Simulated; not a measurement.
Bulk crystal (InSb) after relaxation:

```cif
data_structure
_symmetry_space_group_name_H-M 'F-43m'
_symmetry_Int_Tables_number 216
_cell_length_a 6.5552
_cell_length_b 6.5552
_cell_length_c 6.5552
_cell_angle_alpha 90.000
_cell_angle_beta 90.000
_cell_angle_gamma 90.000
_cell_volume 281.68
loop_
_atom_site_label
_atom_site_type_symbol
_atom_site_symmetry_multiplicity
_atom_site_Wyckoff_symbol
_atom_site_fract_x
_atom_site_fract_y
_atom_site_fract_z
_atom_site_occupancy
In1 In 4 a 0.00000 0.00000 0.00000 1
Sb1 Sb 4 c 0.25000 0.25000 0.25000 1
```

Miller indices refer to the conventional cell of F-43m (No. 216), a = 6.555 Å, b = 6.555 Å, c = 6.555 Å, α = 90.00°, β = 90.00°, γ = 90.00°.

The (111) slab of 6 planes, 8.5 Å thick with 15 Å of vacuum as cut; outer planes In (top) and Sb (bottom).

These are results of an electronic-structure code, DFT r2SCAN, scalar-relativistic, plane waves, PAW, not measurements. Settings: cutoff 500 eV, Γ-centred mesh 9×9×1 on the computed 6-atom cell, Gaussian smearing of 0.10 eV; no spin polarisation. A dipole correction removes the field between periodic images along c.

With the atoms at the bulk's places:

| Property | Result |
| --- | --- |
| Surface energy (mean of both faces) | 0.78 J/m² |
| Work function | 3.59 eV (top), 5.45 eV (bottom) |
| Dipole of the slab along +c, per cell | 0.19 e·Å |

Question: What changes when all atoms relax within this surface cell and its symmetry?

Answer: The energy falls by 0.022 J/m² a face, and the largest move is 0.10 Å.

```json
{
 "Surface energy (mean of both faces)": "0.75 J/m²",
 "Work function": "3.48 eV (top), 5.46 eV (bottom)",
 "Dipole of the slab along +c, per cell": "0.20 e·Å"
}
```

```json
{"plane (bottom to top)": "1", "atoms": "Sb", "spacing to next, bulk (Å)": "0.946", "relaxed (Å)": "0.919", "change (%)": "-2.9"}
{"plane (bottom to top)": "2", "atoms": "In", "spacing to next, bulk (Å)": "2.838", "relaxed (Å)": "2.954", "change (%)": "+4.1"}
{"plane (bottom to top)": "3", "atoms": "Sb", "spacing to next, bulk (Å)": "0.946", "relaxed (Å)": "0.876", "change (%)": "-7.5"}
{"plane (bottom to top)": "4", "atoms": "In", "spacing to next, bulk (Å)": "2.838", "relaxed (Å)": "2.962", "change (%)": "+4.3"}
{"plane (bottom to top)": "5", "atoms": "Sb", "spacing to next, bulk (Å)": "0.946", "relaxed (Å)": "0.854", "change (%)": "-9.7"}
{"plane (bottom to top)": "6", "atoms": "In", "spacing to next, bulk (Å)": "", "relaxed (Å)": "", "change (%)": ""}
```

Spin-orbit coupling is left out, which matters for the bands of heavy elements.

Wall time of the runs, where recorded: r2SCAN single point (2 runs, 2 to 6 atoms), 5 to 33 s each on one thread (processor not recorded); r2SCAN cell relaxation (2 atoms), 21 s on one thread of Intel Xeon 6975P-C (Granite Rapids); r2SCAN relaxation (6 atoms), 2.3 min on one thread (processor not recorded). This isn't a like-for-like benchmark. Some hosts were shared, so the times are rough. The program was a development build.
